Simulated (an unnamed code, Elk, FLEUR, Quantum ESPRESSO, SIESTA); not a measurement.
# NaF: 6 runs at one level of theory

```xyz
2
Lattice="0.0000 2.3200 2.3200 2.3200 0.0000 2.3200 2.3200 2.3200 0.0000" Properties=species:S:1:pos:R:3 pbc="T T T"
Na    0.0000    0.0000    0.0000
F     2.3200    2.3200    2.3200
```

Alike in all runs: task band structure; functional PBEsol; k mesh 10 × 10 × 10; occupations fermi-dirac, width 0.05 eV; no spin polarisation; no spin-orbit coupling. Pressure is positive in compression and, in plane waves, holds the error of the finite cutoff, which the unnamed code's Pulay term estimates and takes out. Gaps are the smaller of the mesh's and the band path's.

| program and potentials | plane-wave cutoff (eV) | notes | band gap (eV) | pressure (GPa) |
| --- | --- | --- | --- | --- |
| unnamed code, PAW datasets made for the crystal | 280 | - | 6.15 | -0.32 |
| unnamed code, all-electron LAPW, scalar-relativistic | - | - | 6.15 | -0.32 |
| Quantum ESPRESSO, PseudoDojo 0.4.1 SR PBEsol standard | 1197 | - | 6.18 | -0.36 |
| FLEUR, all-electron, FLAPW | - | - | 6.15 | - |
| Elk, all-electron APW+lo | - | - | 6.15 | - |
| SIESTA, files PseudoDojo sr-pbesol-0.4.1-standard, DZP (energy shift 0.003 Ry; two zetas on semicore shells) | - | atomic basis | 6.10 | -0.75 |

The band gap spans 6.10 (SIESTA, files PseudoDojo sr-pbesol-0.4.1-standard, DZP (energy shift 0.003 Ry; two zetas on semicore shells)) to 6.18 eV (Quantum ESPRESSO, PseudoDojo 0.4.1 SR PBEsol standard), with all-electron results at 6.15. The pressure spans -0.75 (SIESTA, files PseudoDojo sr-pbesol-0.4.1-standard, DZP (energy shift 0.003 Ry; two zetas on semicore shells)) to -0.32 GPa (unnamed code, all-electron LAPW, scalar-relativistic), with all-electron results at -0.32. Rows in atomic bases carry the error of their basis and grid, which can be large.

Differences between rows come from potentials, basis sets and numerical settings, since the functional is the same but for its coding. Runs on potential files found faulty are left out.

Wall-clock times with 2 atoms in the input: PBEsol band structure in the unnamed code (2 runs), 6.5 to 10 s each on one thread. They ran on various Arm Neoverse and Intel Xeon processors. Each time covers all that its run computed. The hosts were shared with other jobs. The unnamed code was a development build. The version of Quantum ESPRESSO was 7.5.
